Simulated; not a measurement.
The system is Nb2SnC.

```
Sn Nb C
1.0
     3.28321    0.00000    0.00000
    -1.64160    2.84334    0.00000
     0.00000    0.00000   13.76861
Sn Nb C
2 4 2
Cartesian
  1.6416 0.9478 3.4422
  0.0000 1.8956 10.3265
  1.6416 0.9478 12.6215
  1.6416 0.9478 8.0314
  0.0000 1.8956 5.7372
  0.0000 1.8956 1.1471
  0.0000 0.0000 6.8843
  0.0000 0.0000 0.0000
```

The cell comes from a database or a generator and needn't be the stable form of this composition.

* Program: an electronic-structure code
* Task: relaxation of cell and atoms
* Functional: PBEsol
* Potentials or basis: built-in PAW
* Cutoff: 420 eV (not typed: the program's choice for these potentials)
* k mesh: 9 × 9 × 2
* Occupations: fermi-dirac, width 0.05 eV
* Spin: no spin polarisation

At the start: volume 16.07 Å³/atom.

How do energy, volume and symmetry change on relaxing?

It ends after 6 steps and the volume is 15.57 Å³/atom (-3.1 %); space group P6_3/mmc (No. 194, to 0.05 Å).

The path:
```csv
step,energy change (eV),largest force (eV/Å),volume (Å³)
1,0.0000,0.5495,128.53
2,-0.0151,0.1620,120.14
3,-0.1036,0.0613,124.68
4,-0.1038,0.0517,124.65
5,-0.1043,0.0012,124.54
6,-0.1020,0.0011,124.54
```

Final structure:
```cif
data_structure
_symmetry_space_group_name_H-M 'P 1'
_symmetry_Int_Tables_number 1
_cell_length_a 3.2329
_cell_length_b 3.2329
_cell_length_c 13.7588
_cell_angle_alpha 90.000
_cell_angle_beta 90.000
_cell_angle_gamma 120.000
_cell_volume 124.54
loop_
_atom_site_label
_atom_site_type_symbol
_atom_site_fract_x
_atom_site_fract_y
_atom_site_fract_z
_atom_site_occupancy
Sn1 Sn 0.66667 0.33333 0.25000 1
Sn2 Sn 0.33333 0.66667 0.75000 1
Nb1 Nb 0.66667 0.33333 0.91748 1
Nb2 Nb 0.66667 0.33333 0.58252 1
Nb3 Nb 0.33333 0.66667 0.41748 1
Nb4 Nb 0.33333 0.66667 0.08252 1
C1 C 0.00000 0.00000 0.50000 1
C2 C 0.00000 0.00000 0.00000 1
```

Caveat: the plane-wave basis is chosen anew once the cell has moved, so the energies of steps on either side of that aren't comparable; the PAW data sets come from PBE, with cores solved anew for the run's functional, which leaves a small shift of forces and pressure.

Cost: the PBEsol cell relaxation behind this (8 atoms in its input) needed 15 s of wall time on 4 threads of Arm Neoverse V2, with a peak memory of 0.57 GiB. The command was `dft run input.yaml --threads 4 --pin off --max-ram 11264MiB --backend cpu --events-out ev --progress --plain --runs-dir out`. The host was shared, and the program was a development build.
